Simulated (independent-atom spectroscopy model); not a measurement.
Line intensities are computed for a thin foil, without absorption or detector efficiency. Only a fixed set of main lines is modelled (Kα, Kβ; from Sc Lℓ, Lη, Lα, Lβ1-4,6,15, Lγ1-3; from Gd Mα and Mβ, which are rough), and Siegbahn partners within 80 eV are merged at their weighted mean. Lines under 0.5 % are left out. Conditions: 200 keV beam, spectrum up to 10 keV.

Question: Every element of the compound shows at least one peak. Which elements are present, and in what ratio?

```
energy (keV)  relative intensity
       0.525                63.0
       2.347               100.0
       2.444                51.7
       2.622                58.8
       2.816                 4.7
       3.188                 2.5
       3.437                0.82
       3.604                65.3
       3.844                28.6
       3.915                11.0
       3.980                0.51
       4.101                 8.2
       4.349                 3.7
       4.600                 2.2
       9.184                 3.2
```

In this model the signal per atom, relative to the largest, is 0.315 for the peak at 0.525, 1.00 for the peak at 2.347, 0.588 for the peak at 2.622, 0.653 for the peak at 3.604.

Answer: SbPbClO₂. Assignments: 0.525 O Kα1,2, 2.347 Pb Mα1,2, 2.444 Pb Mβ, 2.622 Cl Kα1,2, 2.816 Cl Kβ1,3, 3.188 Sb Lℓ, 3.437 Sb Lη, 3.604 Sb Lα1,2, 3.844 Sb Lβ1, 3.915 Sb Lβ3,4, 3.980 Sb Lβ6, 4.101 Sb Lβ2,15, 4.349 Sb Lγ1, 4.600 Sb Lγ2,3, 9.184 Pb Lℓ. Intensity over signal per atom gives O 63.0/0.315 ≈ 200, Pb 100.0/1.00 ≈ 100, Cl 58.8/0.588 ≈ 100, Sb 65.3/0.653 ≈ 100, in the ratio 2 : 1 : 1 : 1.
